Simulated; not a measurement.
# ZrPRu (P-62m): reference runs

Reference runs on ZrPRu: the cell as given and a disturbed copy.

Everything below comes from runs of the program. Logs are shortened: lines on timing, memory, paths and dates and some standing lists are left out, and cuts for length are marked.

### Step 1. The structure

It takes space group P-62m (No. 189, hexagonal). Conventional cell: a = 6.454 Å, b = 6.454 Å, c = 3.801 Å, α = 90.00°, β = 90.00°, γ = 120.00°. Ru (site symmetry m2m) has 4 P at 2.47 to 2.49 Å and 2 Ru at 2.73 Å as nearest neighbours. Zr (site symmetry m2m) has 5 P at 2.68 to 2.72 Å and 6 Ru at 2.90 to 3.01 Å as nearest neighbours. Around P (site symmetry -62m) lie 6 Ru at 2.47 Å and 3 Zr at 2.68 Å. P (site symmetry -6) has 3 Ru at 2.49 Å and 6 Zr at 2.72 Å as nearest neighbours.

The cell is a database's computed one.

### Step 2. Single point, PBEsol

input.yaml

```yaml
crystal:
  lattice:
    - [6.4543810399, 0.0, 0.0]
    - [-3.22719052, 5.5896579463, 0.0]
    - [0.0, 0.0, 3.80104855]
  atoms:
    - { symbol: Ru, position: [0.0, 0.24439269, 0.5] }
    - { symbol: Ru, position: [0.24439269, 0.0, 0.5] }
    - { symbol: Ru, position: [0.75560731, 0.75560731, 0.5] }
    - { symbol: Zr, position: [0.0, 0.58407478, 0.0] }
    - { symbol: Zr, position: [0.58407478, 0.0, 0.0] }
    - { symbol: Zr, position: [0.41592522, 0.41592522, 0.0] }
    - { symbol: P, position: [0.0, 0.0, 0.0] }
    - { symbol: P, position: [0.3333333333, 0.6666666667, 0.5] }
    - { symbol: P, position: [0.6666666667, 0.3333333333, 0.5] }
hamiltonian:
  xc: pbesol
  pseudopotentials: { kind: paw }
kpoints:
  mp_grid: { grid: [5, 5, 7] }
scf:
  occupations: { method: fermi_dirac, width: 0.05 }
output:
  forces: true
  stress: true
  eigenvalues: true
```

Potentials or basis: built-in PAW.

Started as:

```bash
$ dft run input.yaml --threads 4 --pin off --max-ram 11264MiB --backend cpu --events-out ev --progress --plain --runs-dir out
```

Standard output:

```text
Warning: RAYON_NUM_THREADS=4 ignored (pool sized by the plan → 4); use --threads N
Engine: dft, x86_64-unknown-linux-gnu
Pseudopotentials: kind: paw
Pseudopotential: Ru, paw, valence charge 16, recommended cutoff 420 eV (normal), Ru.paw
Pseudopotential: Zr, paw, valence charge 12, recommended cutoff 420 eV (normal), Zr.paw
Pseudopotential: P, paw, valence charge 5, recommended cutoff 420 eV (normal), P.paw
Functional definition: PBEsol
  exchange = pbesol_x
  correlation = pbesol_c
Crystal: 9 atoms, lattice volume = 137.133 Å³
Basis set: ecut = 420 eV, 2725 PW (Γ), exchange–correlation on 90×90×54 points (8 copies of the dense FFT grid, shifted against one another)
Bands: 60, of which v1, the nominal top of the filled ones, is band 50 counted from 1 (49 counted from 0)
Symmetry: 12 space group operations
Space group: P-62m (ITA 189), of the structure as read, at distance tolerance 5.2e-5 Å
k-points: 20 of 175 (time reversal used)
Non-local potential: Ru, projectors of the file, l = 0: 3, l = 1: 2, l = 2: 2, l = 3: 1
Non-local potential: Zr, projectors of the file, l = 0: 3, l = 1: 2, l = 2: 2, l = 3: 2
Non-local potential: P, projectors of the file, l = 0: 2, l = 1: 2, l = 2: 2
PAW form: soft (Blöchl's): semilocal exchange-correlation on the pseudo side does not see the compensation charge
PAW frozen core: Ru, regenerated for the run's functional, and the local potential with it (the file was generated under x = pbe(κ = 0.804, μ = 0.2195149727645171), c = pbe(β = 0.06672455060314922))
PAW frozen core: Zr, regenerated for the run's functional, and the local potential with it (the file was generated under x = pbe(κ = 0.804, μ = 0.2195149727645171), c = pbe(β = 0.06672455060314922))
PAW frozen core: P, regenerated for the run's functional, and the local potential with it (the file was generated under x = pbe(κ = 0.804, μ = 0.2195149727645171), c = pbe(β = 0.06672455060314922))
PAW one-centre angular grid: Ru, 590 points (default); XC on 64 Gauss nodes
PAW one-centre angular grid: Zr, 590 points (default); XC on 64 Gauss nodes
PAW one-centre angular grid: P, 110 points (default); XC on 64 Gauss nodes
Initial density: superposition of atomic densities (neutral atoms: chi_scale 0, normalization atom), corrected by the library's trained network
Initial wavefunctions: pseudopotential atomic-orbital guess
Functional: x = pbesol(κ = 0.804, μ = 0.12345679012345678), c = pbesol(β = 0.046)
SCF iter   1: F=—  HF=-32066.331593 eV  |F-HF|=—  |Δ(HF+E_count)|=         —  Δρ=5.23e-3  dr2=1.89e-2  ethr=1.77e-3  ⟨swp⟩=6.1  Hψ=4190  notcnv=0  defer=1
preconditioner: auto → Kerker (q_TF=auto, 2.584 Å⁻¹)  [metal: Δε(μ)=0.010 eV  Ē_g=6.105 eV  σ=0.050 eV  W_gap=0.05  n_scr=44 (ndim 8)  ℏωp=22.6 eV  f_vac=0.000  D(μ)=7.38/eV (n_scr^D=68)]
SCF iter   2: F=—  HF=-32066.329704 eV  |F-HF|=—  |Δ(HF+E_count)|=   1.89e-3  Δρ=2.79e-3  dr2=5.84e-3  ethr=1.91e-5  ⟨swp⟩=2.6  Hψ=2302  notcnv=0  defer=5
SCF iter   3: F=—  HF=-32066.328754 eV  |F-HF|=—  |Δ(HF+E_count)|=   9.50e-4  Δρ=4.95e-4  dr2=5.11e-4  ethr=5.90e-6  ⟨swp⟩=2.0  Hψ=1588  notcnv=0  defer=5
SCF iter   4: F=—  HF=-32066.328682 eV  |F-HF|=—  |Δ(HF+E_count)|=   7.20e-5  Δρ=1.53e-4  dr2=4.52e-5  ethr=5.16e-7  ⟨swp⟩=2.0  Hψ=1556  notcnv=0  defer=5
SCF iter   5: F=—  HF=-32066.328650 eV  |F-HF|=—  |Δ(HF+E_count)|=   3.18e-5  Δρ=8.22e-5  dr2=9.43e-6  ethr=4.56e-8  ⟨swp⟩=2.1  Hψ=2088  notcnv=0  defer=5
SCF iter   6: F=—  HF=-32066.328648 eV  |F-HF|=—  |Δ(HF+E_count)|=   2.30e-6  Δρ=1.93e-5  dr2=6.80e-7  ethr=9.52e-9  ⟨swp⟩=2.0  Hψ=1624  notcnv=0  defer=5
SCF iter   7: F=-32066.328648 eV  HF=-32066.328648 eV  |F-HF|=1.25e-8  |Δ(HF+E_count)|=   1.74e-7  Δρ=3.05e-6  dr2=1.80e-8  ethr=1.01e-10  ⟨swp⟩=8.5  Hψ=4786  notcnv=0
SCF 1 converged in 7 iterations: F = -32066.328648 eV  dr2 = 1.80e-8
SCF converged after 7 iterations
Free energy (F): -32066.328648 eV
Harris-Foulkes:  -32066.328648 eV  (|F-HF|=1.25e-8)
Internal energy: -32066.271528 eV  (E = F + TS)
E sigma→0 (E₀):  -32066.300088 eV
Entropy (-TS):   -0.057120 eV (-6.347 meV/atom)
Fermi energy:    17.903268 eV
--- Per-component energies (eV) ---
  E_band       = -426.107179
  E_kinetic    = 2777.509029
  E_local      = -6919.139516  (includes V_loc(G=0)·N_el)
  E_nonlocal   = 1378.042855
  E_hartree    = 2379.784036
  E_xc         = -1245.207434
  E_vxc        = -1485.594180  (∫ρ·V_xc dr)
  E_paw        = -20562.135724  (= ΣΔE_a)
  E_vpaw       = -936.499965  (= ΣTr[D̂ρ^β])
  E_aug_tail   = -0.000482  (compensation charges beyond the density's cutoff)
  E_ewald      = -9876.519630
  E_core_change = 1.395337  (= ΣΔE_core)
  E_smearing   = -0.057120  (= −TS)
  E_closure    = -0.000000  (closes the sum)
  Σ components = -32066.328648   (vs F -32066.328648, Δ=0.00e0)
--- Forces (eV/Å), atoms counted from 1 ---
  atom   1  Ru     0.02955328    -0.05118779     0.00000000
  atom   2  Ru    -0.05910656    -0.00000000     0.00000000
  atom   3  Ru     0.02955328     0.05118779     0.00000000
  atom   4  Zr    -0.00827541     0.01433342     0.00000000
  atom   5  Zr     0.01655081     0.00000000     0.00000000
  atom   6  Zr    -0.00827541    -0.01433342     0.00000000
  atom   7  P      0.00000000     0.00000000     0.00000000
  atom   8  P     -0.00000000    -0.00000000     0.00000000
  atom   9  P     -0.00000000    -0.00000000     0.00000000
  max |Σ_I F_I| component: 1.03e-16 eV/Å
--- Stress (GPa, compression-positive) ---
       -4.706601      -0.000000       0.000000
       -0.000000      -4.706601      -0.000000
        0.000000      -0.000000      -4.735680
  P = ⅓ Tr σ = -4.7163 GPa (-47.163 kbar)
--- Band table (eV; the first three rows and the last of 20) ---
  k-point 0: bands = ["-54.6322", "-54.5948", "-54.5948", "-30.9647", "-30.9231", "-30.9231", "-25.0337", "-24.8062", "-24.8062", "-24.6425", "-24.6425", "-24.5948", "-24.5624", "-24.5165", "-24.5165", "-9.3669", "-9.1660", "-9.1660", "-9.0960", "-9.0359", "-9.0359", "-8.9775", "-8.8846", "-8.8846", "5.1469", "6.2866", "7.0563", "11.7634", "11.7634", "11.9151", "12.4509", "12.4509", "13.0040", "13.4271", "13.7755", "13.7755", "14.4463", "14.4463", "14.9918", "15.1130", "15.1130", "15.6551", "15.7094", "15.7094", "15.9070", "15.9070", "17.4032", "17.7920", "17.7920", "17.9308", "18.3627", "18.7010", "18.7010", "19.0386", "19.3577", "19.3577", "20.1201", "20.6144", "20.6144", "20.9504"]
  k-point 1: bands = ["-54.6321", "-54.5947", "-54.5947", "-30.9639", "-30.9216", "-30.9216", "-25.0334", "-24.8068", "-24.8068", "-24.6422", "-24.6422", "-24.5945", "-24.5645", "-24.5194", "-24.5194", "-9.3611", "-9.1617", "-9.1617", "-9.1279", "-9.0576", "-9.0576", "-8.9768", "-8.8828", "-8.8828", "5.3343", "6.3564", "6.9403", "11.8539", "11.9479", "11.9479", "12.5876", "12.5876", "13.1476", "13.2031", "13.5954", "13.5954", "14.4423", "14.4423", "14.7681", "14.7681", "14.7939", "15.4335", "15.6823", "15.6823", "16.4643", "16.4643", "17.5492", "17.7736", "17.8915", "17.8915", "18.4562", "18.6027", "18.6027", "19.3050", "19.4060", "19.4060", "19.7495", "20.2365", "20.2365", "20.6077"]
  k-point 2: bands = ["-54.6319", "-54.5946", "-54.5946", "-30.9621", "-30.9184", "-30.9184", "-25.0326", "-24.8082", "-24.8082", "-24.6415", "-24.6415", "-24.5939", "-24.5691", "-24.5260", "-24.5260", "-9.3482", "-9.1986", "-9.1522", "-9.1522", "-9.1059", "-9.1059", "-8.9755", "-8.8789", "-8.8789", "5.7993", "6.5230", "6.6967", "11.7232", "12.3641", "12.3641", "12.4224", "12.7996", "12.7996", "13.1940", "13.1940", "13.4580", "14.5784", "14.5784", "14.5886", "14.7202", "14.7202", "15.4566", "15.8148", "15.8148", "16.6582", "16.6582", "17.0530", "17.6487", "17.8796", "17.8796", "18.4932", "18.7029", "18.7029", "18.9399", "19.4112", "19.4112", "19.7869", "19.7869", "20.0864", "21.5020"]
  k-point 19: bands = ["-54.6317", "-54.5945", "-54.5944", "-30.9424", "-30.9334", "-30.9164", "-25.0308", "-24.8089", "-24.8073", "-24.6447", "-24.6432", "-24.5913", "-24.5776", "-24.5295", "-24.5283", "-9.2352", "-9.2057", "-9.1855", "-9.1612", "-9.1518", "-9.0801", "-8.9876", "-8.9808", "-8.9146", "6.2915", "6.5753", "6.6414", "10.8918", "11.9186", "12.0967", "12.8220", "12.8473", "13.1207", "13.2211", "13.3947", "13.5517", "14.7836", "15.0621", "15.1106", "15.2527", "15.3286", "15.5280", "15.5377", "15.8965", "15.9734", "16.3113", "16.4793", "16.4974", "17.1301", "17.1353", "18.4606", "19.1433", "19.6984", "19.8830", "19.9579", "20.2563", "20.2816", "20.8599", "20.8619", "21.1400"]
```

Run time: 12 s. Hardware: 4 threads of AMD EPYC, shared host; peak memory 0.58 GiB.

Results:

```
Free energy            : -32066.3286 eV
Pressure               : -4.7 GPa
Largest force          : 0.059 eV/Å
Band gap on the k mesh : none (metal or under the smearing width)
```

Forces on the atoms (eV/Å):
```
Ru   0.030 -0.051  0.000
Ru  -0.059  0.000  0.000
Ru   0.030  0.051  0.000
Zr  -0.008  0.014  0.000
Zr   0.017  0.000  0.000
Zr  -0.008 -0.014  0.000
P    0.000  0.000  0.000
P    0.000  0.000  0.000
P    0.000  0.000  0.000
```

Levels at points of the mesh, in eV from the Fermi level:
| k point | band 46 | band 47 | band 48 | band 49 | band 50 | band 51 | band 52 | band 53 | band 54 | band 55 |
| --- | --- | --- | --- | --- | --- | --- | --- | --- | --- | --- |
| (0.00, 0.00, 0.00) | -2.00 | -0.50 | -0.11 | -0.11 | 0.03 | 0.46 | 0.80 | 0.80 | 1.14 | 1.45 |

Caveat: the PAW data sets come from PBE, with cores solved anew for the run's functional, which leaves a small shift of forces and pressure.

### Step 3. Single point, PBEsol (atoms moved at random, drawn with an rms of 0.05 Å)

input.yaml

```yaml
crystal:
  lattice:
    - [6.4543810399, 0.0, 0.0]
    - [-3.22719052, 5.5896579463, 0.0]
    - [0.0, 0.0, 3.80104855]
  atoms:
    - { symbol: Ru, position: [-0.010516, 0.241698, 0.500301] }
    - { symbol: Ru, position: [0.250692, -0.005893, 0.511407] }
    - { symbol: Ru, position: [0.754905, 0.763013, 0.498562] }
    - { symbol: Zr, position: [-0.003234, 0.585092, 0.004035] }
    - { symbol: Zr, position: [0.585257, 0.001957, 0.007623] }
    - { symbol: Zr, position: [0.418973, 0.416166, -0.00026] }
    - { symbol: P, position: [0.001217, -0.000827, -0.0044] }
    - { symbol: P, position: [0.336935, 0.676186, 0.502673] }
    - { symbol: P, position: [0.669475, 0.338148, 0.490515] }
hamiltonian:
  xc: pbesol
  pseudopotentials: { kind: paw }
kpoints:
  mp_grid: { grid: [5, 5, 7] }
scf:
  occupations: { method: fermi_dirac, width: 0.05 }
output:
  forces: true
  stress: true
  eigenvalues: true
```

Potentials or basis: built-in PAW.

Started as:

```bash
$ dft run input.yaml --threads 4 --pin off --max-ram 11264MiB --backend cpu --events-out ev --progress --plain --runs-dir out
```

Wall time 45 s (4 threads of AMD EPYC, shared host); peak memory 0.88 GiB.

The run converged. Its results:

```
Free energy            : -32066.1764 eV
Pressure               : -4.2 GPa
Largest force          : 1.460 eV/Å
Band gap on the k mesh : none (metal or under the smearing width)
```

Forces on the atoms (eV/Å):
```
Ru   0.961  0.332 -0.044
Ru  -1.208  0.802 -0.165
Ru   0.394 -0.455 -0.045
Zr   0.297 -0.020 -0.226
Zr   0.031  0.051 -0.337
Zr  -0.454  0.052 -0.073
P    0.074  0.219  0.261
P    0.102 -0.796  0.049
P   -0.199 -0.186  0.579
```

Stress tensor (GPa, compression positive):
```
-4.95  0.13  0.17
 0.13 -3.53 -0.03
 0.17 -0.03 -4.06
```

Levels at points of the mesh, in eV from the Fermi level:
| k point | band 47 | band 48 | band 49 | band 50 | band 51 | band 52 | band 53 | band 54 |
| --- | --- | --- | --- | --- | --- | --- | --- | --- |
| (0.00, 0.00, 0.00) | -0.48 | -0.13 | -0.05 | 0.06 | 0.45 | 0.76 | 0.83 | 1.22 |

Caveat: the PAW data sets come from PBE, with cores solved anew for the run's functional, which leaves a small shift of forces and pressure.
